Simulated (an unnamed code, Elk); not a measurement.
NaH at several volumes, all electrons

```xyz
2
Lattice="0.0000 2.4400 2.4400 2.4400 0.0000 2.4400 2.4400 2.4400 0.0000" Properties=species:S:1:pos:R:3 pbc="T T T"
Na    0.0000    0.0000    0.0000
H     2.4400    2.4400    2.4400
```

Atom numbers follow the list: Na1, H2.

The cell is COD entry 9008680, as deposited and not checked against the literature; nothing was relaxed.

Computed with DFT, PBE, all-electron APW+lo, Dirac cores, scalar-relativistic bands in Elk 11.2.3 with local patches.

Sampling and basis: a Γ-centred 8×8×8 k mesh, Fermi–Dirac smearing of 0.0272 eV, R·Kmax = 8 on the mean sphere radius, lmax = 10, no spin polarisation; Elk's stock basis has no local orbital for empty d or f shells, so empty levels can lie too high; the unnamed code's LAPW agrees with Elk's plain run of this crystal within 0.15 eV in the gap (where the two part, Elk's levels and gaps are left out).

Sphere radii are held at Na 2.20, H 1.40 bohr in all runs.

```json
{"run": "V/V(cell) = 0.9405", "gap on the k mesh (eV)": "?", "sphere charge Na1 (e)": "10.060", "sphere charge H2 (e)": "0.751"}
{"run": "V/V(cell) = 0.97", "gap on the k mesh (eV)": "3.76", "sphere charge Na1 (e)": "10.054", "sphere charge H2 (e)": "0.745"}
{"run": "V/V(cell) = 1", "gap on the k mesh (eV)": "?", "sphere charge Na1 (e)": "10.048", "sphere charge H2 (e)": "0.739"}
{"run": "V/V(cell) = 1.03", "gap on the k mesh (eV)": "3.66", "sphere charge Na1 (e)": "10.042", "sphere charge H2 (e)": "0.734"}
{"run": "V/V(cell) = 1.06", "gap on the k mesh (eV)": "3.62", "sphere charge Na1 (e)": "10.037", "sphere charge H2 (e)": "0.729"}
```

Question: Give the missing entry: row "V/V(cell) = 0.9405", column "gap on the k mesh (eV)".

Answer: 3.82.

Question: What belongs in the row "V/V(cell) = 1", column "gap on the k mesh (eV)"?

Answer: 3.71.

Wall times with 2 atoms in the input: unnamed code, 4.1 s, on one thread of Arm Neoverse V1 (where recorded). Some hosts were shared, so the times are rough. The unnamed code was a development build.
